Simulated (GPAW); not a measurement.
The system is HfN.

```
CELL_PARAMETERS angstrom
0.00000 2.25600 2.25600
2.25600 0.00000 2.25600
2.25600 2.25600 0.00000
ATOMIC_POSITIONS crystal
Hf 0.00000 0.00000 0.00000
N 0.50000 0.50000 0.50000
```

```yaml
Program: GPAW 26.7.0
Task: relaxation of cell and atoms
Functional: PBEsol
Dispersion: D3(BJ)
Potentials_or_basis: PAW data sets generated in the run's folder for this functional
Cutoff: 800 eV
Basis: pw
k_mesh: 10 × 10 × 10
Occupations: fermi-dirac, width 0.05 eV
Spin: no spin polarisation
```

At the start: pressure -7.1 GPa; volume 11.48 Å³/atom.

Task: How do energy, volume and symmetry change on relaxing?

Result: Over 3 steps the energy falls by 5.2 meV/atom and the volume is 11.20 Å³/atom (-2.5 %); space group Fm-3m (No. 225, to 0.05 Å).

Step by step:
```csv
step,energy change (eV),largest force (eV/Å),pressure (GPa),volume (Å³)
1,0.0000,0.0000,-7.08,22.96
2,-0.0077,0.0000,-4.03,22.72
3,-0.0104,0.0000,0.12,22.40
```

Final structure:
```cif
data_structure
_symmetry_space_group_name_H-M 'P 1'
_symmetry_Int_Tables_number 1
_cell_length_a 3.1641
_cell_length_b 3.1641
_cell_length_c 3.1641
_cell_angle_alpha 60.000
_cell_angle_beta 60.000
_cell_angle_gamma 60.000
_cell_volume 22.40
loop_
_atom_site_label
_atom_site_type_symbol
_atom_site_fract_x
_atom_site_fract_y
_atom_site_fract_z
_atom_site_occupancy
Hf1 Hf 0.00000 0.00000 0.00000 1
N1 N 0.50000 0.50000 0.50000 1
```

Caveat: the real-space grid changes only in steps as the cell moves; pairwise dispersion overbinds metals, which lowers pressure and volume.

Timing: the PBEsol+D3(BJ) cell relaxation behind this (2 atoms in its input) needed 76 s of wall time on one thread of AMD EPYC 7R43 (Zen 3). The host was shared with other jobs, which can slow a run.
